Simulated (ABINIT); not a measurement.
The system is SnS2 (Berndtite-2T).

```
Sn S
1.0
     3.63900    0.00000    0.00000
    -1.81950    3.15147    0.00000
     0.00000    0.00000    5.86800
Sn S
1 2
Direct
  0.00000 0.00000 0.00000
  0.66667 0.33333 0.75000
  0.33333 0.66667 0.25000
```

Base run:

```yaml
Program: ABINIT 10.8.3 (patched build)
Functional: PW91
Potentials_or_basis: JTH PAW PBE v2.0
Cutoff: 544 eV
k_mesh: 8 × 8 × 5
Occupations: fermi-dirac, width 0.05 eV
Spin: no spin polarisation
```

Its results: band gap on the k mesh 1.44 eV, indirect (least direct gap 1.92 eV); largest force 0.254 eV/Å.

Task: After a change of settings the same cell gave: band gap on the k mesh 1.81 eV, indirect (least direct gap 1.84 eV); largest force 0.011 eV/Å. Which change was it?
A. functional from PW91 to PBEsol; k mesh from 8 × 8 × 5 to 3 × 3 × 2
B. functional from PW91 to HCTH407; potentials or basis from JTH PAW PBE v2.0 to JTH PAW PBE v2.0 sp; valence electrons from 26 to 16
C. functional from PW91 to revPBE
D. functional from PW91 to LDA-Teter; potentials or basis from JTH PAW PBE v2.0 to JTH PAW LDA v2.0 sp; valence electrons from 26 to 16

Result: A.

Caveats: some runs use coarse meshes; the PAW data sets were made with another functional, which shifts forces and pressure a little; spin-orbit coupling is left out, which moves the levels of the heavy elements; an odd mesh through Γ misses points on the zone boundary, where band edges often lie.

Runs at the PBE level aren't shown here.

Cost: 9 timed runs behind this (inputs of 3 atoms) took 16 s to 2 min of wall time each (median 65 s), on one thread of Arm Neoverse V1. For example: PBEsol single point, 16 s; LDA-Teter band structure, 54 s; HCTH407 band structure, 65 s; revPBE band structure (2 runs), 58 s to 1.8 min each; PW91 band structure, 1.8 min. Launch command: `abinit run.abi > log 2>&1`. The times give a sense of scale, and aren't a controlled comparison. The hosts were shared with other jobs.
